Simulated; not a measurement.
**GdIn3: relaxation of cell and atoms with PBE+D3(BJ)-ATM**

Crystal: GdIn3.

```
CELL_PARAMETERS angstrom
4.63934 0.00000 0.00000
0.00000 4.63934 0.00000
0.00000 0.00000 4.63934
ATOMIC_POSITIONS crystal
Gd 0.00000 0.00000 0.00000
In 0.50000 0.50000 0.00000
In 0.00000 0.50000 0.50000
In 0.50000 0.00000 0.50000
```

The cell comes from a database or a generator and needn't be the stable form of this composition.

- Program: an electronic-structure code
- Task: relaxation of cell and atoms
- Functional: PBE
- Dispersion: D3(BJ)-ATM
- Potentials or basis: built-in PAW
- Cutoff: 420 eV (not typed: the program's choice for these potentials)
- k mesh: 6 × 6 × 6
- Occupations: fermi-dirac, width 0.05 eV
- Spin: collinear spin, ferromagnetic start
- Starting moments: [7.0, 0.0, 0.0, 0.0] μB

```yaml
Relaxed_volume: 24.51 Å³/atom
Relaxed_cell: a = 4.611 Å, b = 4.611 Å, c = 4.611 Å, α = 90.00°, β = 90.00°, γ = 90.00°
Space_group_after_relaxing_to_0.05_Å: Pm-3m (No. 221)
Energy_gained_by_relaxing: 1.5 meV/atom
Ionic_steps: 4
Pressure_after_relaxing: 0.0 GPa
Band_gap_on_the_k_mesh: none (metal or under the smearing width)
Net_moment: 7.02 μB per cell
Absolute_moment: 7.19 μB per cell
Site_moments: Gd +7.00; In -0.02 μB
```

The path:
```
step  energy change (eV)  largest force (eV/Å)  volume (Å³)
   1              0.0000                0.0000        99.85
   2             -0.0059                0.0000        97.26
   3             -0.0067                0.0000        98.03
   4             -0.0062                0.0000        98.03
```

Final structure:
```cif
data_structure
_symmetry_space_group_name_H-M 'P 1'
_symmetry_Int_Tables_number 1
_cell_length_a 4.6109
_cell_length_b 4.6109
_cell_length_c 4.6109
_cell_angle_alpha 90.000
_cell_angle_beta 90.000
_cell_angle_gamma 90.000
_cell_volume 98.03
loop_
_atom_site_label
_atom_site_type_symbol
_atom_site_fract_x
_atom_site_fract_y
_atom_site_fract_z
_atom_site_occupancy
Gd1 Gd 0.00000 0.00000 0.00000 1
In1 In 0.50000 0.50000 0.00000 1
In2 In 0.00000 0.50000 0.50000 1
In3 In 0.50000 0.00000 0.50000 1
```

Levels at points of the mesh, in eV from the Fermi level:
Spin up:
```
              k point  band 29  band 30  band 31  band 32  band 33  band 34  band 35  band 36
   (0.00, 0.00, 0.00)    -2.89    -1.38    -1.38    -1.38     1.96     1.96     1.96     2.82
  (0.00, 0.00, -0.50)    -1.52    -1.52    -1.27    -1.14     1.67     1.68     1.68     2.01
 (0.00, -0.50, -0.50)    -4.48    -3.73    -0.50    -0.50     1.26     1.98     2.33     2.48
(-0.50, -0.50, -0.50)    -4.52    -3.52    -2.14    -2.14    -2.14     1.98     2.98     2.98
```
Spin down:
```
              k point  band 23  band 24  band 25  band 26  band 27  band 28
   (0.00, 0.00, 0.00)    -1.42    -1.42    -1.42     0.47     0.47     0.47
  (0.00, 0.00, -0.50)    -1.31    -1.31    -0.83     0.42     0.42     0.57
 (0.00, -0.50, -0.50)    -3.54    -0.13    -0.13     0.50     0.50     0.52
(-0.50, -0.50, -0.50)    -3.70    -1.98    -1.98    -1.98     0.60     0.60
```

It took 18 s on 2 threads of Arm Neoverse V2, with other jobs on the host, peak memory 0.46 GiB.

Caveat: the plane-wave basis is chosen anew once the cell has moved, so the energies of steps on either side of that aren't comparable; spin-orbit coupling is left out, which moves the levels of the heavy elements; without U or exact exchange the f levels are misplaced, which can shift volumes; pairwise dispersion overbinds metals, which lowers pressure and volume. The state reached can hang on the start; a lower one may exist.
